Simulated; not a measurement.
**Si2Ni: a relaxation**

The task is a relaxation on Si2Ni. The structure is shown as the input types it.

Program: an electronic-structure code. Level of theory: DFT, r2SCAN, PAW with the program's default frozen-core files, scalar-relativistic; relaxation of cell and atoms. These are calculated values, not measurements.

### Step 1. Starting point

It takes space group Fm-3m (No. 225, cubic). Conventional cell: a = 5.406 Å, b = 5.406 Å, c = 5.406 Å, α = 90.00°, β = 90.00°, γ = 90.00°. Si (site symmetry -43m) is surrounded by 4 Ni at 2.34 Å. Ni (site symmetry m-3m) has 8 Si at 2.34 Å as nearest neighbours.

Coordinates:

```cif
data_structure
_symmetry_space_group_name_H-M 'P 1'
_symmetry_Int_Tables_number 1
_cell_length_a 3.8226
_cell_length_b 3.8226
_cell_length_c 3.8226
_cell_angle_alpha 60.000
_cell_angle_beta 60.000
_cell_angle_gamma 60.000
_cell_volume 39.50
loop_
_atom_site_label
_atom_site_type_symbol
_atom_site_fract_x
_atom_site_fract_y
_atom_site_fract_z
_atom_site_occupancy
Si1 Si 0.25000 0.25000 0.25000 1
Si2 Si 0.75000 0.75000 0.75000 1
Ni1 Ni 0.00000 0.00000 0.00000 1
```

### Step 2. The calculation

Input file input.yaml:

```yaml
crystal:
  lattice:
    - [0.0, 2.703, 2.703]
    - [2.703, 0.0, 2.703]
    - [2.703, 2.703, 0.0]
  atoms:
    - { symbol: Si, position: [0.25, 0.25, 0.25] }
    - { symbol: Si, position: [0.75, 0.75, 0.75] }
    - { symbol: Ni, position: [0.0, 0.0, 0.0] }
kpoints:
  mp_grid: { grid: [10, 10, 10] }
scf:
  occupations: { method: fermi_dirac, width: 0.05 }
  max_iter: 75
hamiltonian:
  xc: r2scan
  pseudopotentials: { kind: paw }
relax:
  f_tol: 0.002
  max_steps: 80
  cell: {}
output:
  forces: true
  stress: true
magnetization:
  spin_polarized: true
  initial_magnetization: 1
```

The run is started by

```bash
$ dft run input.yaml --threads 2 --pin off --max-ram 6144MiB --backend cpu --events-out ev --progress --plain --runs-dir out
```

What it wrote, shortened:

```text
[...]
Pseudopotentials: kind: paw
Pseudopotential: Si, paw, valence charge 4, recommended cutoff 500 eV (meta_gga), Si.paw
Pseudopotential: Ni, paw, valence charge 18, recommended cutoff 500 eV (meta_gga), Ni.paw
Functional definition: r2SCAN
[...]
Crystal: 3 atoms, lattice volume = 39.497 Å³
Basis set: ecut = 500 eV, 965 PW (Γ), exchange–correlation on 120×120×120 points (64 copies of the dense FFT grid, shifted against one another)
Bands: 18, of which v1, the nominal top of the filled ones, is band 13 counted from 1 (12 counted from 0)
Symmetry: 48 space group operations
Space group: Fm-3m (ITA 225), of the structure as read, at distance tolerance 3.4e-5 Å
Magnetic group: BNS 225.116 (UNI 1618), of the structure as read, at distance tolerance 3.4e-5 Å
k-points: 47 of 1000
[...]
Starting moments: Σ|m| = 1 μB on 3 of 3 sites
[...]
SCF iter   1: F=—  HF=-7119.221119 eV  |F-HF|=—  |Δ(HF+E_count)|=         —  Δρ=2.57e-2 (↑2.36e-2 ↓2.57e-2)  dr2=1.00e0  dr2_τ=1.50e-2  dr2_m=3.06e-2  M=1.000 μB ∫|m|=1.000 μB  β_m=1.00  ethr=3.10e-3  ⟨swp⟩=6.2  Hψ=8889  notcnv=0
[...]
spin=Collinear: Kerker preconditioning applied to the charge; magnetization (m = ρ↑ − ρ↓) channel mixes plain (no charge-response kernel on spin).
[...]
WARN: the starting moments were not kept: the SCF closed with an absolute magnetisation of 3.6e-6 μB, where they sum to 1 μB in size (3 sites). That is at most 0.1 of that sum. Measured as dr2_m measures the in/out step, that magnetisation stands 1.3e-11 eV from none, at or under the [...]
Magnetization: 0.0000 μB (13.0000 up, 13.0000 down)
Absolute magnetization: 0.0000 μB (∫|ρ↑−ρ↓|, with the PAW one-centre terms)
Spin contamination: 0.0000 ħ² per cell (⟨S²⟩ above its minimum at these occupations)
Per-site moments (μB) at R_I (Å): [(3.1491805913953134e-10, 0.962523483616049), (3.1491804591259043e-10, 0.9625234836160484), (1.8148965632655448e-8, 0.9625234836160484)]
Free energy (F): -7124.479946 eV
[...]
E sigma→0 (E₀):  -7124.475698 eV
Entropy (-TS):   -0.008495 eV (-2.832 meV/atom)
Fermi energy:    13.541615 eV
[...]
--- Forces (eV/Å), atoms counted from 1 ---
  atom   1  Si    -0.00000000    -0.00000000     0.00000000
  atom   2  Si     0.00000000     0.00000000    -0.00000000
  atom   3  Ni     0.00000000     0.00000000    -0.00000000
[...]
--- Stress (GPa, compression-positive) ---
        0.003695      -0.000000       0.000000
       -0.000000       0.003695       0.000000
        0.000000      -0.000000       0.003695
  P = ⅓ Tr σ = 0.0037 GPa (0.037 kbar)
--- Relaxed structure (3 steps of the walk, 3 accepted, 1 SCFs on fresh bases) ---
  F+E_penalty+E_count = -7124.47994590 eV   max|allowed force component| = 9.560e-17 eV/Å   (the final SCF, on the basis selected at the relaxed cell)
  cell:  # Å, volume = 39.1201 Å³
    - [-7.101674770848228e-34, 2.694366993294847, 2.694366993294847]
    - [2.694366993294847, -4.171835851933264e-34, 2.694366993294847]
    - [2.694366993294847, 2.694366993294847, -4.076297626316472e-34]
  atoms:
    - { symbol: Si, position: [0.25, 0.25, 0.25] }
    - { symbol: Si, position: [0.7500000000000001, 0.7500000000000001, 0.7500000000000001] }
    - { symbol: Ni, position: [-8.560084483778101e-35, 9.153847569358086e-35, 7.916841141066451e-36] }
```

Run time: 23 s. Hardware: 2 threads of Arm Neoverse V2, shared host; peak memory 0.5 GiB.

### Step 3. Can this be trusted?

The run converged and reported no error, with warnings (seeded moment not kept). Its log warns: «the starting moments were not kept: the SCF closed with an absolute magnetisation of 3.6e-6 μB, where they sum to 1 μB in size (3 sites) ...»

The suspect setting: magnetization.spin_polarized is true; magnetization.initial_magnetization is 1. The risk: unrealistic starting moment. The run ends with a total moment of 0.00 μB. The run converged, but that does not make its result sound.

The test: delete magnetization.spin_polarized and magnetization.initial_magnetization (the default then holds).

### Step 4. Second run, to compare

Other changes include scf.max_iter, output requests.

input.yaml, as its differences from that of step 2:

```diff
@@ -13,3 +13,2 @@
   occupations: { method: fermi_dirac, width: 0.05 }
-  max_iter: 75
 hamiltonian:
@@ -24,4 +23,5 @@
   stress: true
-magnetization:
-  spin_polarized: true
-  initial_magnetization: 1
+  write_density: true
+  write_potential: true
+  elf: true
+  volumetric_format: npy
```

The run is started by

```bash
$ dft run input.yaml --threads 2 --pin off --max-ram 6144MiB --backend cpu --events-out ev --progress --plain --runs-dir out
```

From the output:

```text
[...]
Basis set: ecut = 500 eV, 965 PW (Γ), exchange–correlation on 120×120×120 points (64 copies of the dense FFT grid, shifted against one another)
[...]
k-points: 47 of 1000
[...]
SCF iter   1: F=—  HF=-7124.410048 eV  |F-HF|=—  |Δ(HF+E_count)|=         —  Δρ=1.53e-2  dr2=9.60e-2  dr2_τ=6.89e-2  ethr=1.77e-3  ⟨swp⟩=5.9  Hψ=4237  notcnv=0
preconditioner: auto → Kerker (q_TF=auto, 2.545 Å⁻¹)  [metal: Δε(μ)=0.007 eV  Ē_g=8.843 eV  σ=0.050 eV  W_gap=0.04  n_scr=14 (ndim 8)  ℏωp=25.1 eV  f_vac=0.000  D(μ)=1.03/eV (n_scr^D=8)]
SCF iter   2: F=—  HF=-7124.488505 eV  |F-HF|=—  |Δ(HF+E_count)|=   7.85e-2  Δρ=1.76e-2  dr2=6.53e-2  dr2_τ=5.06e-4  ethr=3.69e-4  ⟨swp⟩=2.4  Hψ=1828  notcnv=0  defer=2
[...]
relax step   1: F+E_penalty+E_count = -7124.47813298 eV  Δ(F+E_penalty+E_count) = +0.000e0 eV  max|allowed force component| = 4.318e-17 eV/Å  Δτ_max = 0.0000 Å  P = -1.523 GPa  Ω = 39.497 Å³  (9 SCF iters, dr2 threshold 1.00e-7 eV, accepted)
[...]
relax step   2: F+E_penalty+E_count = -7124.47966529 eV  Δ(F+E_penalty+E_count) = -1.532e-3 eV  max|allowed force component| = 4.934e-17 eV/Å  Δτ_max = 0.0000 Å  P = -0.675 GPa  Ω = 39.286 Å³  energy of the carried Pulay correction = +8.102e-5 eV  (7 SCF iters
[...]
relax step   3: F+E_penalty+E_count = -7124.48007789 eV  Δ(F+E_penalty+E_count) = -4.126e-4 eV  max|allowed force component| = 1.002e-16 eV/Å  Δτ_max = 0.0000 Å  P = +0.009 GPa  Ω = 39.120 Å³  energy of the carried Pulay correction = +1.452e-4 eV  (5 SCF iters
[...]
SCF iter   4: F=—  HF=-7124.479946 eV  |F-HF|=—  |Δ(HF+E_count)|=   1.68e-7  Δρ=3.10e-6  dr2=1.26e-9  dr2_τ=2.50e-10  ethr=1.57e-10  ⟨swp⟩=2.4  Hψ=1449  notcnv=0
SCF iter   5: F=-7124.479946 eV  HF=-7124.479946 eV  |F-HF|=2.18e-11  |Δ(HF+E_count)|=   2.03e-9  Δρ=2.79e-7  dr2=1.16e-11  dr2_τ=1.03e-11  ethr=1.00e-12  ⟨swp⟩=5.1  Hψ=4606  notcnv=0
[...]
relax step   4: F+E_penalty+E_count = -7124.47994605 eV  Δ(F+E_penalty+E_count) = +1.318e-4 eV  max|allowed force component| = 9.714e-17 eV/Å  Δτ_max = 0.0000 Å  P = +0.005 GPa  Ω = 39.120 Å³  stress off target by 5.46e-3 GPa  SCF on the basis re-selected at t
[...]
SCF converged after 5 iterations
Free energy (F): -7124.479946 eV
[...]
E sigma→0 (E₀):  -7124.475698 eV
[...]
Fermi energy:    13.541830 eV
[...]
  P = ⅓ Tr σ = 0.0055 GPa (0.055 kbar)
[...]
--- Relaxed structure (3 steps of the walk, 3 accepted, 1 SCFs on fresh bases) ---
[...]
```

Wall time 8.7 s (2 threads of Arm Neoverse V2, shared host); peak memory 0.47 GiB.

The maps below are laid out on this run's own conventional cell (a, b, c = 5.389, 5.389, 5.389 Å).

Density in a lattice plane of the grid's cell (edges 5.39 and 5.39 Å, at 0.250 of the third edge), which holds Si.

Values in e/Å³, 12 rows by 12 columns:
```
0.23 0.28 0.36 0.39 0.36 0.28 0.23 0.28 0.36 0.39 0.36 0.27
0.30 0.36 0.34 0.22 0.34 0.36 0.30 0.36 0.34 0.22 0.34 0.36
0.33 0.39 0.22 0.04 0.22 0.39 0.33 0.39 0.22 0.04 0.22 0.39
0.30 0.36 0.34 0.22 0.34 0.36 0.30 0.36 0.34 0.22 0.34 0.36
0.23 0.27 0.36 0.39 0.36 0.28 0.23 0.28 0.36 0.39 0.36 0.28
0.20 0.23 0.30 0.33 0.30 0.23 0.20 0.23 0.30 0.33 0.30 0.23
0.23 0.28 0.36 0.39 0.36 0.27 0.23 0.28 0.36 0.39 0.36 0.28
0.30 0.36 0.34 0.22 0.34 0.36 0.30 0.36 0.34 0.22 0.34 0.36
0.33 0.39 0.22 0.04 0.22 0.39 0.33 0.39 0.22 0.04 0.22 0.39
0.30 0.36 0.34 0.22 0.34 0.36 0.30 0.36 0.34 0.22 0.34 0.36
0.23 0.28 0.36 0.39 0.36 0.28 0.23 0.27 0.36 0.39 0.36 0.28
0.20 0.23 0.30 0.33 0.30 0.23 0.20 0.23 0.30 0.33 0.30 0.23
```
Columns run along the first of these edges and rows up along the second, over one cell in 12 and 12 even steps from the bottom left corner. Atoms in the plane (fractional): Si at (0.25, 0.25), Si at (0.75, 0.75), Si at (0.25, 0.75), Si at (0.75, 0.25).

ELF in the same plane.

Ten even steps from '0' (0.26) to '9' (0.68):
```
124689998642124689998642
347899899874347899899874
679863236897679863236897
899610101699899610101699
999502820599999502820599
899610101699899610101699
679863236897679863236897
347899899874347899899874
124689998642124689998642
002578987520002578987520
124689998642124689998642
347899899874347899899874
679863236897679863236897
899610101699899610101699
999502820599999502820599
899610101699899610101699
679863236897679863236897
347899899874347899899874
124689998642124689998642
002578987520002578987520
```
Columns run along the first of these edges and rows up along the second, over one cell in 24 and 20 even steps from the bottom left corner. Atoms in the plane (fractional): Si at (0.25, 0.25), Si at (0.75, 0.75), Si at (0.25, 0.75), Si at (0.75, 0.25).

Both are smooth fields of the valence electrons: close to the nuclei they are not physical.

Maxima of ELF outside the ion cores: 0.77 on the Si–Ni line, 0.9 Å from Si.

| run | ending | energy change | pressure (GPa) | gap (eV) | force (eV/Å) | cycles | time |
| --- | --- | --- | --- | --- | --- | --- | --- |
| first try | converged | 0.0 meV/atom | 0.0 | 0.00 | 0.00 | 52 | 23 s |
| second try | converged | 0 | 0.0 | 0.00 | 0.00 | 26 | 8.7 s |

### Step 5. Outcome

| quantity | value |
| --- | --- |
| first try | converged |
| setting under test | spin_polarized true, initial_magnetization 1 |
| second try | converged |
| energy (zero set by the potentials) | -7124.4799 eV |
| pressure | 0.01 GPa |
| gap on the mesh | none (metal on this mesh) |
| largest force | 0.000 eV/Å |

In words: Both runs end at the same energy: the doubtful setting did not spoil the result here, but it cost 52 cycles against 26.
